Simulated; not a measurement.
# AlGaN2: the cost of one run

Computed with an electronic-structure code (DFT PBEsol, scalar-relativistic, plane waves, PAW, unless a step's input says otherwise).

**1. Starting point**

Symmetry: P-4m2, No. 115, tetragonal system. Conventional cell: a = 3.141 Å, b = 3.141 Å, c = 4.424 Å, α = 90.00°, β = 90.00°, γ = 90.00°. Around Al (site symmetry -4m2) lie 4 N at 1.89 Å. Ga (site symmetry -4m2) is surrounded by 4 N at 1.95 Å. Around N (site symmetry 2mm) lie 2 Al at 1.89 Å and 2 Ga at 1.95 Å.

Coordinates:

```
CELL_PARAMETERS angstrom
3.14088 0.00000 0.00000
0.00000 3.14088 0.00000
0.00000 0.00000 4.42384
ATOMIC_POSITIONS crystal
Al 0.50000 0.50000 0.50000
Ga 0.00000 0.00000 0.00000
N 0.50000 0.00000 0.73826
N 0.00000 0.50000 0.26174
```

The structure comes from the Materials Project (structure only).

**2. A first look at the start**

Contents of input.yaml:

```yaml
crystal:
  lattice:
    - [3.1408770487, 0.0, 0.0]
    - [0.0, 3.1408770487, 0.0]
    - [0.0, 0.0, 4.42383794]
  atoms:
    - { symbol: Al, position: [0.5, 0.5, 0.5] }
    - { symbol: Ga, position: [0.0, 0.0, 0.0] }
    - { symbol: "N", position: [0.5, 0.0, 0.73826481] }
    - { symbol: "N", position: [0.0, 0.5, 0.26173519] }
basis:
  ecutwfc: 420
kpoints:
  mp_grid: { grid: [6, 6, 4] }
hamiltonian:
  xc: pbesol
scf:
  occupations: { method: gaussian, width: 0.1 }
output:
  forces: true
  stress: true
  eigenvalues: true
```

Started as:

```bash
$ dft run input.yaml --threads 4 --pin off --max-ram 5120MiB --backend cpu --events-out ev --progress --plain --runs-dir out
```

What time and memory should one allow on 4 threads of Intel Xeon Platinum 8488C (Sapphire Rapids), shared host?

About 1 s, with a peak of 0.37 GiB.
